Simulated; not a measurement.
**NbIr: strain and displacement**

```xyz
2
Lattice="2.8480 0.0000 0.0000 0.0000 2.8480 0.0000 0.0000 0.0000 3.8630" Properties=species:S:1:pos:R:3 pbc="T T T"
Nb    1.4240    1.4240    1.9315
Ir    0.0000    0.0000    0.0000
```

Atom numbers follow the list: Nb1, Ir2.

The cell comes from COD entry 2310164, which wasn't checked; take it as a given geometry.

No spin–orbit coupling, which matters for the heavy atoms here.

Method: DFT, LDA, all-electron LAPW, scalar-relativistic.

The runs use a Γ-centred 14×14×11 k mesh, Fermi–Dirac smearing of 0.08 eV, basis error target 0.25 meV/atom, no spin polarisation.

The unchanged cell is at -6.69 GPa.

In a metal, stresses and small energies carry noise from the k mesh.

x, y and z are the Cartesian axes of the cell as listed; fractional coordinates follow a strain, and an engineering shear is twice the off-diagonal strain component.

Q: One change gave: energy change +6 meV/atom; stress change (xx, yy, zz, yz, xz, xy) 0.21, 0.21, 0.43, -2.68, -2.68, -1.05 GPa, compression positive. Which change was it?
A. equal xy, yz and zx engineering shear strains of -1 %
B. equal xy, yz and zx engineering shear strains of +2 %
C. equal xy, yz and zx engineering shear strains of +1 %
D. equal xy, yz and zx engineering shear strains of -2 %

A: B. For equal xy, yz and zx engineering shear strains of -2 %: energy change +6 meV/atom; stress change (xx, yy, zz, yz, xz, xy) 0.22, 0.22, 0.43, 2.73, 2.73, 1.08 GPa, compression positive. For equal xy, yz and zx engineering shear strains of -1 %: energy change +2 meV/atom; stress change (xx, yy, zz, yz, xz, xy) 0.05, 0.05, 0.11, 1.35, 1.35, 0.54 GPa, compression positive. For equal xy, yz and zx engineering shear strains of +1 %: energy change +2 meV/atom; stress change (xx, yy, zz, yz, xz, xy) 0.05, 0.05, 0.11, -1.34, -1.34, -0.54 GPa, compression positive.

Run times: 5 timed runs behind this (inputs of 2 atoms) took 65 s to 4.1 min of wall time each (median 3 min), on one thread of AMD EPYC 9R45 (Zen 5) or Intel Xeon 6975P-C (Granite Rapids). Launch command: `dft run input.yaml --threads 1 --pin off --max-ram 3072MiB --backend cpu --events-out ev --progress --plain --runs-dir out`. The hosts were shared with other jobs. The program was a development build.
